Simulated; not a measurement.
# HfSi2: a trial structure relaxed, part 2 of 3

Where does HfSi2 go from the start given, structure reported for this formula (Cmcm, No. 63)?

DFT r2SCAN, scalar-relativistic, plane waves, PAW.

**3. Rough relaxation on the coarse mesh**

Input file input.yaml:

```yaml
crystal:
  lattice:
    - [1.836, -7.285, 0.0]
    - [1.836, 7.285, 0.0]
    - [0.0, 0.0, 3.641]
  atoms:
    - { symbol: Hf, position: [0.894, 0.106, 0.75] }
    - { symbol: Hf, position: [0.106, 0.894, 0.25] }
    - { symbol: Si, position: [0.559, 0.441, 0.75] }
    - { symbol: Si, position: [0.441, 0.559, 0.25] }
    - { symbol: Si, position: [0.25, 0.75, 0.75] }
    - { symbol: Si, position: [0.75, 0.25, 0.25] }
basis:
  ecutwfc: 500
kpoints:
  mp_grid: { grid: [6, 6, 6] }
hamiltonian:
  xc: r2scan
scf:
  occupations: { method: gaussian, width: 0.1 }
  lower_state_search: "off"
output:
  forces: true
  stress: true
  eigenvalues: true
relax:
  adjacent_minimum: "off"
  f_tol: 0.04
  max_steps: 70
  cell: { stress_tol: 0.4 }
```

Run with:

```sh
dft run input.yaml --threads 1 --pin off --max-ram 3072MiB --backend cpu --events-out ev --progress --plain --runs-dir out
```

What it wrote:

```text
Warning: RAYON_NUM_THREADS=1 ignored (pool sized by the plan → 1); use --threads N
basis.fft_grid_basis auto: the FFT boxes are laid along the combinations [[1, 1, 0], [0, 1, 0], [0, 0, 1]] of the cell's own vectors, 3.672, 7.513 and 3.641 Å long. The dense box has 27×60×27 points. Along the cell's own vectors, as sized, it would have 60×60×27, 2.22 times as many. Of the 8 symmetry operations that the crystal satisfies within crystal.symmetry.tolerance (time reversal apart; of a slab, those that keep its plane) the dense box along the cell's own vectors carries 8, and the one as laid loses 4 of those. basis.fft_grid_basis: typed keeps the cell's own vectors: state it where this run's energies or levels are differenced outside the engine with another run's, or held beside a run that keeps those vectors.
Engine: dft, aarch64-unknown-linux-gnu
Pseudopotentials: kind: paw
Pseudopotential: Hf, paw, valence charge 26, recommended cutoff 500 eV (meta_gga), Hf.paw
Pseudopotential: Si, paw, valence charge 4, recommended cutoff 500 eV (meta_gga), Si.paw
Functional definition: r2SCAN
  parameter k0 = 0.174
  parameter k1 = 0.065
  parameter a1 = 4.9479
  exchange = r2scan_x(k0 = k0, k1 = k1, a1 = a1)
  correlation = r2scan_c
Crystal: 6 atoms, lattice volume = 97.399 Å³
Basis set: ecut = 500 eV, 2481 PW (Γ), FFT grids on a1+a2, a2, a3, exchange–correlation on 108×240×108 points (64 copies of the dense FFT grid, shifted against one another)
Bands: 41, of which v1, the nominal top of the filled ones, is band 34 counted from 1 (33 counted from 0)
Symmetry: 8 space group operations
Space group: Cmcm (ITA 63), of the structure as read, at distance tolerance 4.6e-5 Å
k-points: 52 of 216
Non-local potential: Hf, projectors of the file, l = 0: 3, l = 1: 2, l = 2: 2, l = 3: 3
Non-local potential: Si, projectors of the file, l = 0: 2, l = 1: 2, l = 2: 2
PAW form: soft (Blöchl's): semilocal exchange-correlation on the pseudo side does not see the compensation charge
PAW frozen core: Hf, regenerated for the run's functional (the file was generated under x = pbe(κ = 0.804, μ = 0.2195149727645171), c = pbe(β = 0.06672455060314922))
PAW frozen core: Si, regenerated for the run's functional (the file was generated under x = pbe(κ = 0.804, μ = 0.2195149727645171), c = pbe(β = 0.06672455060314922))
PAW one-centre angular grid: Hf, 974 points (default); XC on 160 Gauss nodes
PAW one-centre angular grid: Si, 302 points (default); XC on 160 Gauss nodes
Initial density: superposition of atomic densities (neutral atoms: chi_scale 0, normalization atom), corrected by the library's trained network
Initial wavefunctions: pseudopotential atomic-orbital guess
Functional: x = r2scan, c = r2scan; τ floored in thin density (d = 2e-4 eV/Å³)
SCF iter   1: F=-34025.555298 eV  HF=-34025.609382 eV  |F-HF|=5.41e-2  |Δ(HF+E_count)|=         —  Δρ=7.55e-3  dr2=1.00e-1  dr2_τ=7.01e-2  ethr=1.77e-3  ⟨swp⟩=6.4  Hψ=8522  notcnv=0
preconditioner: auto → Kerker (q_TF=auto, 2.570 Å⁻¹)  [metal: Δε(μ)=0.003 eV  Ē_g=11.664 eV  σ=0.100 eV  W_gap=0.02  n_scr=30 (ndim 8)  ℏωp=27.1 eV  f_vac=0.000  D(μ)=1.58/eV (n_scr^D=2)]
SCF iter   2: F=-34025.672011 eV  HF=-34025.684584 eV  |F-HF|=1.26e-2  |Δ(HF+E_count)|=   7.52e-2  Δρ=3.28e-3  dr2=1.13e-2  dr2_τ=2.92e-3  ethr=1.48e-4  ⟨swp⟩=2.0  Hψ=4799  notcnv=0  defer=89
SCF iter   3: F=-34025.679975 eV  HF=-34025.682524 eV  |F-HF|=2.55e-3  |Δ(HF+E_count)|=   2.06e-3  Δρ=2.51e-3  dr2=7.46e-3  dr2_τ=7.76e-5  ethr=1.66e-5  ⟨swp⟩=2.0  Hψ=3017  notcnv=0  defer=89
SCF iter   4: F=-34025.683004 eV  HF=-34025.683456 eV  |F-HF|=4.52e-4  |Δ(HF+E_count)|=   9.32e-4  Δρ=8.20e-4  dr2=9.81e-4  dr2_τ=4.86e-5  ethr=1.10e-5  ⟨swp⟩=2.0  Hψ=2642  notcnv=0  defer=89
SCF iter   5: F=-34025.683448 eV  HF=-34025.683478 eV  |F-HF|=3.07e-5  |Δ(HF+E_count)|=   2.23e-5  Δρ=1.25e-4  dr2=4.98e-5  dr2_τ=1.96e-6  ethr=1.44e-6  ⟨swp⟩=2.0  Hψ=2730  notcnv=0  defer=89
SCF iter   6: F=-34025.683477 eV  HF=-34025.683481 eV  |F-HF|=3.95e-6  |Δ(HF+E_count)|=   2.48e-6  Δρ=3.60e-5  dr2=4.38e-6  dr2_τ=1.21e-7  ethr=7.33e-8  ⟨swp⟩=3.0  Hψ=3893  notcnv=0  defer=89
SCF iter   7: F=-34025.683480 eV  HF=-34025.683480 eV  |F-HF|=2.93e-7  |Δ(HF+E_count)|=   6.51e-7  Δρ=1.28e-5  dr2=3.77e-7  dr2_τ=3.50e-9  ethr=6.44e-9  ⟨swp⟩=2.0  Hψ=3815  notcnv=0  defer=89
SCF iter   8: F=-34025.683480 eV  HF=-34025.683480 eV  |F-HF|=1.57e-8  |Δ(HF+E_count)|=  2.55e-10  Δρ=3.77e-6  dr2=2.33e-8  dr2_τ=2.48e-9  ethr=1.47e-10  ⟨swp⟩=9.2  Hψ=9480  notcnv=0
SCF 1 converged in 8 iterations: F = -34025.683480 eV  dr2 = 2.33e-8
relax step   1: F+E_penalty+E_count = -34025.68348011 eV  Δ(F+E_penalty+E_count) = +0.000e0 eV  max|allowed force component| = 8.390e-1 eV/Å  Δτ_max = 0.0000 Å  P = -0.654 GPa  Ω = 97.399 Å³  (8 SCF iters, dr2 threshold 1.00e-7 eV, accepted)
Crystal: 6 atoms, lattice volume = 97.318 Å³
Basis set: ecut = 500 eV, 2469 PW (Γ), FFT grids on a1+a2, a2, a3, exchange–correlation on 108×240×108 points (64 copies of the dense FFT grid, shifted against one another)
Initial density: handed on by an earlier stage of this run
Initial wavefunctions: those handed on with the density
iter 1 solved again at ethr=1.23e-4 eV; its pass at ethr=3.10e-3 eV (dr2=8.37e-2 eV) is discarded
SCF iter   1: F=-34025.677350 eV  HF=-34025.625661 eV  |F-HF|=5.17e-2  |Δ(HF+E_count)|=         —  Δρ=5.11e-3  dr2=8.98e-2  dr2_τ=2.45e-1  ethr=1.23e-4  ⟨swp⟩=1.0  Hψ=9301  notcnv=0
preconditioner: auto → Kerker (q_TF=auto, 2.570 Å⁻¹)  [metal: Δε(μ)=0.089 eV  Ē_g=11.436 eV  σ=0.100 eV  W_gap=0.42  n_scr=30 (ndim 8)  ℏωp=27.1 eV  f_vac=0.000  D(μ)=1.09/eV (n_scr^D=2)]
SCF iter   2: F=-34025.713409 eV  HF=-34025.750107 eV  |F-HF|=3.67e-2  |Δ(HF+E_count)|=   1.24e-1  Δρ=3.09e-3  dr2=4.23e-2  dr2_τ=1.17e-4  ethr=1.23e-4  ⟨swp⟩=2.0  Hψ=4446  notcnv=0
SCF iter   3: F=-34025.741843 eV  HF=-34025.742216 eV  |F-HF|=3.73e-4  |Δ(HF+E_count)|=   7.89e-3  Δρ=7.91e-4  dr2=9.58e-4  dr2_τ=7.00e-5  ethr=6.22e-5  ⟨swp⟩=2.0  Hψ=2830  notcnv=0
SCF iter   4: F=-34025.742242 eV  HF=-34025.742295 eV  |F-HF|=5.25e-5  |Δ(HF+E_count)|=   7.86e-5  Δρ=5.19e-4  dr2=2.61e-4  dr2_τ=1.51e-5  ethr=1.41e-6  ⟨swp⟩=2.0  Hψ=3663  notcnv=0
SCF iter   5: F=-34025.742255 eV  HF=-34025.742369 eV  |F-HF|=1.14e-4  |Δ(HF+E_count)|=   7.42e-5  Δρ=2.64e-4  dr2=7.69e-5  dr2_τ=6.35e-6  ethr=3.84e-7  ⟨swp⟩=2.0  Hψ=3654  notcnv=0
SCF iter   6: F=-34025.742343 eV  HF=-34025.742343 eV  |F-HF|=5.11e-9  |Δ(HF+E_count)|=   2.58e-5  Δρ=7.55e-5  dr2=7.58e-6  dr2_τ=2.49e-7  ethr=1.13e-7  ⟨swp⟩=2.0  Hψ=3842  notcnv=0
SCF iter   7: F=-34025.742345 eV  HF=-34025.742345 eV  |F-HF|=2.85e-7  |Δ(HF+E_count)|=   1.97e-6  Δρ=1.73e-5  dr2=6.84e-7  dr2_τ=1.29e-8  ethr=1.11e-8  ⟨swp⟩=2.0  Hψ=3705  notcnv=0
SCF iter   8: F=-34025.742345 eV  HF=-34025.742345 eV  |F-HF|=5.89e-9  |Δ(HF+E_count)|=   1.75e-8  Δρ=5.01e-6  dr2=2.81e-8  dr2_τ=7.66e-10  ethr=8.82e-10  ⟨swp⟩=6.1  Hψ=9487  notcnv=0
SCF 2 converged in 8 iterations: F = -34025.742345 eV  dr2 = 2.81e-8
relax step   2: F+E_penalty+E_count = -34025.74234515 eV  Δ(F+E_penalty+E_count) = -5.887e-2 eV  max|allowed force component| = 3.429e-1 eV/Å  Δτ_max = 0.0558 Å  P = -0.743 GPa  Ω = 97.318 Å³  energy of the carried Pulay correction = +4.866e-6 eV  (8 SCF iters, dr2 threshold 6.00e-7 eV, accepted)
Crystal: 6 atoms, lattice volume = 97.198 Å³
iter 1 solved again at ethr=6.25e-5 eV; its pass at ethr=3.10e-3 eV (dr2=4.25e-2 eV) is discarded
SCF iter   1: F=-34025.723769 eV  HF=-34025.691624 eV  |F-HF|=3.21e-2  |Δ(HF+E_count)|=         —  Δρ=3.56e-3  dr2=4.18e-2  dr2_τ=1.42e-1  ethr=6.25e-5  ⟨swp⟩=1.3  Hψ=9578  notcnv=0
preconditioner: auto → Kerker (q_TF=auto, 2.571 Å⁻¹)  [metal: Δε(μ)=0.020 eV  Ē_g=11.459 eV  σ=0.100 eV  W_gap=0.11  n_scr=30 (ndim 8)  ℏωp=27.2 eV  f_vac=0.000  D(μ)=1.51/eV (n_scr^D=2)]
SCF iter   2: F=-34025.743143 eV  HF=-34025.759110 eV  |F-HF|=1.60e-2  |Δ(HF+E_count)|=   6.75e-2  Δρ=2.00e-3  dr2=1.82e-2  dr2_τ=7.60e-5  ethr=6.15e-5  ⟨swp⟩=2.0  Hψ=4010  notcnv=0
SCF iter   3: F=-34025.755803 eV  HF=-34025.756455 eV  |F-HF|=6.51e-4  |Δ(HF+E_count)|=   2.66e-3  Δρ=4.56e-4  dr2=8.32e-4  dr2_τ=2.00e-5  ethr=2.68e-5  ⟨swp⟩=2.0  Hψ=2677  notcnv=0
SCF iter   4: F=-34025.756286 eV  HF=-34025.756365 eV  |F-HF|=7.90e-5  |Δ(HF+E_count)|=   8.94e-5  Δρ=3.36e-4  dr2=1.53e-4  dr2_τ=7.63e-6  ethr=1.22e-6  ⟨swp⟩=2.0  Hψ=3645  notcnv=0
SCF iter   5: F=-34025.756327 eV  HF=-34025.756368 eV  |F-HF|=4.18e-5  |Δ(HF+E_count)|=   3.21e-6  Δρ=1.85e-4  dr2=4.62e-5  dr2_τ=3.58e-6  ethr=2.25e-7  ⟨swp⟩=2.0  Hψ=3736  notcnv=0
SCF iter   6: F=-34025.756363 eV  HF=-34025.756363 eV  |F-HF|=4.22e-7  |Δ(HF+E_count)|=   5.76e-6  Δρ=5.34e-5  dr2=3.52e-6  dr2_τ=8.70e-8  ethr=6.79e-8  ⟨swp⟩=2.0  Hψ=3483  notcnv=0
SCF iter   7: F=-34025.756364 eV  HF=-34025.756364 eV  |F-HF|=7.12e-8  |Δ(HF+E_count)|=   1.35e-6  Δρ=1.28e-5  dr2=3.17e-7  dr2_τ=1.68e-8  ethr=8.82e-10  ⟨swp⟩=6.7  Hψ=9597  notcnv=0
SCF 3 converged in 7 iterations: F = -34025.756364 eV  dr2 = 3.17e-7
relax step   3: F+E_penalty+E_count = -34025.75636391 eV  Δ(F+E_penalty+E_count) = -1.402e-2 eV  max|allowed force component| = 6.813e-2 eV/Å  Δτ_max = 0.0331 Å  P = +0.015 GPa  Ω = 97.198 Å³  energy of the carried Pulay correction = +1.220e-5 eV  (7 SCF iters, dr2 threshold 6.00e-7 eV, accepted)
Crystal: 6 atoms, lattice volume = 97.164 Å³
Basis set: ecut = 500 eV, 2457 PW (Γ), FFT grids on a1+a2, a2, a3, exchange–correlation on 108×240×108 points (64 copies of the dense FFT grid, shifted against one another)
iter 1 solved again at ethr=1.63e-6 eV; its pass at ethr=3.10e-3 eV (dr2=1.11e-3 eV) is discarded
SCF iter   1: F=-34025.757042 eV  HF=-34025.756296 eV  |F-HF|=7.46e-4  |Δ(HF+E_count)|=         —  Δρ=7.63e-4  dr2=1.10e-3  dr2_τ=2.18e-3  ethr=1.63e-6  ⟨swp⟩=2.2  Hψ=10259  notcnv=0
preconditioner: auto → Kerker (q_TF=auto, 2.571 Å⁻¹)  [metal: Δε(μ)=0.013 eV  Ē_g=11.464 eV  σ=0.100 eV  W_gap=0.07  n_scr=30 (ndim 8)  ℏωp=27.2 eV  f_vac=0.000  D(μ)=1.50/eV (n_scr^D=2)]
SCF iter   2: F=-34025.757434 eV  HF=-34025.757722 eV  |F-HF|=2.87e-4  |Δ(HF+E_count)|=   1.43e-3  Δρ=4.53e-4  dr2=4.46e-4  dr2_τ=3.51e-6  ethr=1.62e-6  ⟨swp⟩=2.0  Hψ=4098  notcnv=0
SCF iter   3: F=-34025.757635 eV  HF=-34025.757647 eV  |F-HF|=1.18e-5  |Δ(HF+E_count)|=   7.44e-5  Δρ=1.10e-4  dr2=2.47e-5  dr2_τ=1.80e-6  ethr=6.56e-7  ⟨swp⟩=2.0  Hψ=2853  notcnv=0
SCF iter   4: F=-34025.757642 eV  HF=-34025.757643 eV  |F-HF|=1.13e-6  |Δ(HF+E_count)|=   4.01e-6  Δρ=5.79e-5  dr2=3.81e-6  dr2_τ=1.58e-7  ethr=3.64e-8  ⟨swp⟩=2.0  Hψ=3477  notcnv=0
SCF iter   5: F=-34025.757643 eV  HF=-34025.757644 eV  |F-HF|=6.41e-7  |Δ(HF+E_count)|=   4.81e-7  Δρ=3.72e-5  dr2=1.56e-6  dr2_τ=6.85e-8  ethr=5.60e-9  ⟨swp⟩=2.1  Hψ=3595  notcnv=0
SCF iter   6: F=-34025.757644 eV  HF=-34025.757644 eV  |F-HF|=4.74e-9  |Δ(HF+E_count)|=   1.80e-7  Δρ=6.94e-6  dr2=5.90e-8  dr2_τ=1.89e-9  ethr=6.14e-10  ⟨swp⟩=3.3  Hψ=8520  notcnv=0
SCF 4 converged in 6 iterations: F = -34025.757644 eV  dr2 = 5.90e-8
relax step   4: F+E_penalty+E_count = -34025.75764380 eV  Δ(F+E_penalty+E_count) = -1.280e-3 eV  max|allowed force component| = 2.238e-2 eV/Å  Δτ_max = 0.0080 Å  P = +0.079 GPa  Ω = 97.164 Å³  energy of the carried Pulay correction = +1.426e-5 eV  (6 SCF iters, dr2 threshold 4.17e-7 eV, accepted)
Initial wavefunctions: pseudopotential atomic-orbital guess (no wavefunctions were taken with the density)
iter 1 solved again at ethr=1.49e-7 eV; its pass at ethr=3.10e-3 eV (dr2=1.01e-4 eV) is discarded
SCF iter   1: F=-34025.757629 eV  HF=-34025.757629 eV  |F-HF|=2.04e-9  |Δ(HF+E_count)|=         —  Δρ=7.20e-6  dr2=5.83e-8  dr2_τ=3.67e-9  ethr=1.49e-7  ⟨swp⟩=3.1  Hψ=14793  notcnv=0
preconditioner: auto → Kerker (q_TF=auto, 2.571 Å⁻¹)  [metal: Δε(μ)=0.012 eV  Ē_g=11.463 eV  σ=0.100 eV  W_gap=0.06  n_scr=30 (ndim 8)  ℏωp=27.2 eV  f_vac=0.000  D(μ)=1.49/eV (n_scr^D=2)]
SCF iter   2: F=-34025.757631 eV  HF=-34025.757631 eV  |F-HF|=3.71e-10  |Δ(HF+E_count)|=   2.15e-6  Δρ=4.80e-6  dr2=3.13e-8  dr2_τ=4.54e-10  ethr=8.57e-11  ⟨swp⟩=2.7  Hψ=3997  notcnv=0
SCF iter   3: F=-34025.757631 eV  HF=-34025.757631 eV  |F-HF|=5.91e-9  |Δ(HF+E_count)|=   1.22e-8  Δρ=1.40e-6  dr2=3.43e-9  dr2_τ=2.11e-10  ethr=5.65e-12  ⟨swp⟩=4.9  Hψ=10661  notcnv=0
SCF iter   4: F=-34025.757631 eV  HF=-34025.757631 eV  |F-HF|=4.07e-10  |Δ(HF+E_count)|=   1.40e-9  Δρ=8.20e-7  dr2=9.96e-10  dr2_τ=3.95e-11  ethr=5.05e-12  ⟨swp⟩=4.0  Hψ=7646  notcnv=0
SCF 5 converged in 4 iterations: F = -34025.757631 eV  dr2 = 9.96e-10
relax step   5: F+E_penalty+E_count = -34025.75763105 eV  Δ(F+E_penalty+E_count) = +1.275e-5 eV  max|allowed force component| = 2.254e-2 eV/Å  Δτ_max = 0.0000 Å  P = +0.079 GPa  Ω = 97.164 Å³  stress off target by 2.78e-1 GPa  SCF on the basis re-selected at this cell (its energy is not comparable with the rows above)  (4 SCF iters)
basis re-selected at this cell: Δ(F+E_penalty+E_count) = +1.275e-5 eV, ΔP = -0.000 GPa vs the last step (what re-selecting the basis moved, of the pressure what is left beyond the Pulay correction that the steps carried, after the strain that the cell walked since its last selection, with what the two solves' SCF thresholds leave and, on support functions, any second-order correction that the steps lacked; it is no measure of the basis error at this ecutwfc). This SCF's stress stands 2.78e-1 GPa from its target on what of the cell is left free (relax.cell.stress_tol is 4.00e-1 GPa) and its largest allowed force component is 2.25e-2 eV/Å (relax.f_tol is 4.00e-2 eV/Å): within both
SCF converged after 4 iterations
Free energy (F): -34025.757631 eV
Harris-Foulkes:  -34025.757631 eV  (|F-HF|=4.07e-10)
Internal energy: -34025.750184 eV  (E = F + TS)
E sigma→0 (E₀):  -34025.753908 eV
Entropy (-TS):   -0.007447 eV (-1.241 meV/atom)
Fermi energy:    15.750040 eV
--- Per-component energies (eV) ---
  E_band       = -42.547956
  E_kinetic    = 1019.473447
  E_local      = -13078.245983  (includes V_loc(G=0)·N_el)
  E_nonlocal   = -2399.017047
  E_hartree    = 6168.261498
  E_xc         = -777.824298
  E_vxc        = -793.882224  (∫ρ·V_xc dr)
  E_paw        = -15980.943691  (= ΣΔE_a)
  E_vpaw       = 2835.334082  (= ΣTr[D̂ρ^β])
  E_aug_tail   = 0.000015  (compensation charges beyond the density's cutoff)
  E_vtau       = 37.267136  (kinetic-family band-sum trace: ∫τ·v_τ [+ j·A + Jᵃ·Aᵃ] dr)
  E_ewald      = -8977.791438
  E_core_change = 0.337312  (= ΣΔE_core)
  E_smearing   = -0.007447  (= −TS)
  E_closure    = 0.000000  (closes the sum)
  Σ components = -34025.757631   (vs F -34025.757631, Δ=0.00e0)
--- Forces (eV/Å), atoms counted from 1 ---
  atom   1  Hf     0.00000000    -0.02253966     0.00000000
  atom   2  Hf     0.00000000     0.02253966     0.00000000
  atom   3  Si     0.00000000    -0.00738881     0.00000000
  atom   4  Si     0.00000000     0.00738881     0.00000000
  atom   5  Si     0.00000000    -0.00064207     0.00000000
  atom   6  Si     0.00000000     0.00064207     0.00000000
  max |Σ_I F_I| component: 0.00e0 eV/Å
--- Stress (GPa, compression-positive) ---
       -0.174542       0.000000       0.000000
        0.000000       0.132832       0.000000
        0.000000       0.000000       0.277901
  P = ⅓ Tr σ = 0.0787 GPa (0.787 kbar)
--- Band table (eV; the first three rows and the last of 52) ---
  k-point 0: bands = ["-48.1249", "-48.1202", "-16.3092", "-16.2067", "-16.1892", "-16.1814", "-16.1531", "-16.1227", "2.1529", "3.3836", "3.3954", "3.4011", "3.4034", "3.4053", "3.4055", "3.4108", "3.4142", "3.4155", "3.4165", "3.4175", "3.4190", "3.4230", "3.4323", "4.2586", "6.6416", "11.7964", "12.3415", "12.3770", "12.4570", "12.8463", "12.8879", "12.9863", "13.0257", "15.7391", "17.0967", "17.1049", "17.4891", "17.7016", "17.8231", "18.1266", "18.2774"]
  k-point 1: bands = ["-48.1236", "-48.1195", "-16.2991", "-16.2051", "-16.2019", "-16.1868", "-16.1680", "-16.1587", "2.5162", "3.3890", "3.3951", "3.4009", "3.4034", "3.4054", "3.4071", "3.4074", "3.4155", "3.4168", "3.4178", "3.4185", "3.4214", "3.4221", "3.4290", "4.5194", "7.0402", "9.9350", "10.6108", "12.5713", "12.6579", "12.8637", "13.0605", "13.1942", "14.2410", "15.7258", "16.2392", "16.6699", "16.7735", "17.4752", "18.5036", "18.7019", "19.0486"]
  k-point 2: bands = ["-48.1208", "-48.1185", "-16.2876", "-16.2694", "-16.2162", "-16.1916", "-16.1851", "-16.1828", "3.3450", "3.3912", "3.3998", "3.4019", "3.4032", "3.4040", "3.4084", "3.4086", "3.4166", "3.4173", "3.4193", "3.4249", "3.4257", "3.4262", "3.6380", "5.3028", "7.3136", "8.2001", "8.5921", "11.8002", "12.8594", "13.0076", "13.4092", "13.4246", "14.8679", "15.3737", "15.5926", "16.3365", "17.5570", "17.5593", "17.9105", "18.4071", "18.5085"]
  k-point 51: bands = ["-48.1187", "-48.1187", "-16.3061", "-16.3061", "-16.2044", "-16.2044", "-16.1836", "-16.1836", "3.3855", "3.3855", "3.3986", "3.3986", "3.4044", "3.4044", "3.4091", "3.4091", "3.4165", "3.4165", "3.4234", "3.4234", "3.4299", "3.4299", "5.5863", "5.5863", "5.9913", "5.9913", "11.2947", "11.2947", "12.1786", "12.1786", "13.1767", "13.1767", "14.6255", "14.6255", "15.7701", "15.7701", "18.3056", "18.3056", "19.0021", "19.0021", "19.3148"]
--- Relaxed structure (4 steps of the walk, 4 accepted, 1 SCFs on fresh bases) ---
  F+E_penalty+E_count = -34025.75763105 eV   max|allowed force component| = 2.254e-2 eV/Å   (the final SCF, on the basis selected at the relaxed cell)
  cell:  # Å, volume = 97.1637 Å³
    - [1.8394719966852353, -7.2800663805968915, 0.0]
    - [1.8394719966852353, 7.2800663805968915, 0.0]
    - [0.0, 0.0, 3.6278175387804272]
  atoms:
    - { symbol: Hf, position: [0.8944310239942429, 0.1055689760057571, 0.75] }
    - { symbol: Hf, position: [0.1055689760057571, 0.8944310239942429, 0.24999999999999997] }
    - { symbol: Si, position: [0.553446554359054, 0.446553445640946, 0.75] }
    - { symbol: Si, position: [0.446553445640946, 0.553446554359054, 0.24999999999999997] }
    - { symbol: Si, position: [0.2502638144854417, 0.7497361855145583, 0.75] }
    - { symbol: Si, position: [0.7497361855145583, 0.2502638144854417, 0.24999999999999997] }
```

Wall time 2.3 min (1 thread of Arm Neoverse V2, shared host); peak memory 0.67 GiB.

Step by step:

```
step  energy from step 1 (eV/cell)  largest force component (eV/Å)  pressure (GPa)  volume (Å³)
   1                        0.0000                          0.8390           -0.65        97.40
   2                       -0.0589                          0.3429           -0.74        97.32
   3                       -0.0729                          0.0681            0.02        97.20
   4                       -0.0742                          0.0224            0.08        97.16
   5                       -0.0742                          0.0225            0.08        97.16
```

Step 1 is the start. Step 5 repeats the geometry before it on a plane-wave basis chosen anew for that cell, so its energy need not be comparable with the rows above.

Lengths and angles in the start's conventional setting:

|  | before | after | change |
| --- | --- | --- | --- |
| a (Å) | 3.672 | 3.679 | +0.2 % |
| b (Å) | 14.570 | 14.560 | -0.1 % |
| c (Å) | 3.641 | 3.628 | -0.4 % |
| volume (Å³/atom) | 16.23 | 16.19 | -0.2 % |
| shortest distance (Å) | 2.504 | 2.390 | -4.5 % |
| space group (0.01 Å) | Cmcm | Cmcm | same |

The run keeps the 8 symmetry operations of the start, so it could not have lowered the symmetry.

(Continued in part 3 of 3.)
